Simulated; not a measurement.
Bi2Te2Se:

```
Bi Te Se
1.0
     2.16097    1.24764   10.58557
    -2.16097    1.24764   10.58557
     0.00000   -2.49527   10.58557
Bi Te Se
2 2 1
Direct
  0.39172 0.39172 0.39172
  0.60828 0.60828 0.60828
  0.78040 0.78040 0.78040
  0.21960 0.21960 0.21960
  0.00000 0.00000 0.00000
```

The cell is a database's computed one.

Base run:

| Item | Value |
| --- | --- |
| Program | unnamed code |
| Functional | PBE |
| Potentials or basis | all-electron LAPW, point nuclei |
| Cutoff | 190 eV (chosen from the basis error) |
| Basis error allowed | 0.002 eV/atom |
| k mesh | 7 × 7 × 7 |
| Occupations | fermi-dirac, width 0.05 eV |
| Spin | no spin polarisation |

Its results: band gap on the k mesh 0.48 eV, direct; pressure 0.9 GPa; largest force 0.140 eV/Å.

**Question.** After a change of settings the same cell gave: band gap on the k mesh 0.02 eV, direct; pressure 2.7 GPa; largest force 0.530 eV/Å. Which change was it?
A. potentials or basis from all-electron LAPW, point nuclei to all-electron LAPW, scalar-relativistic
B. potentials or basis from all-electron LAPW, point nuclei to all-electron LAPW, non-relativistic
C. potentials or basis from all-electron LAPW, point nuclei to all-electron LAPW, inner shells corrected to Dirac's equation
D. potentials or basis from all-electron LAPW, point nuclei to all-electron PAW datasets made for the crystal

**Answer.** B.

Caveats: spin-orbit coupling is left out, which as a rule narrows the gap of such compounds by several tenths of an eV; an odd mesh through Γ misses points on the zone boundary, where band edges often lie; relativity is left out, which matters for the heavier elements (some runs).

The runs don't all hold the same shells in valence.

Time and hardware: 5 timed runs behind this (PBE single point; inputs of 5 atoms) took 13 to 47 s of wall time each (median 45 s), on 4 threads of AMD EPYC 7R43 (Zen 3) or Arm Neoverse N1. Launch command: `dft run input.yaml --threads 4 --pin off --max-ram 12288MiB --backend cpu --events-out ev --progress --plain --runs-dir out`. The hosts were shared, and the program was a development build.
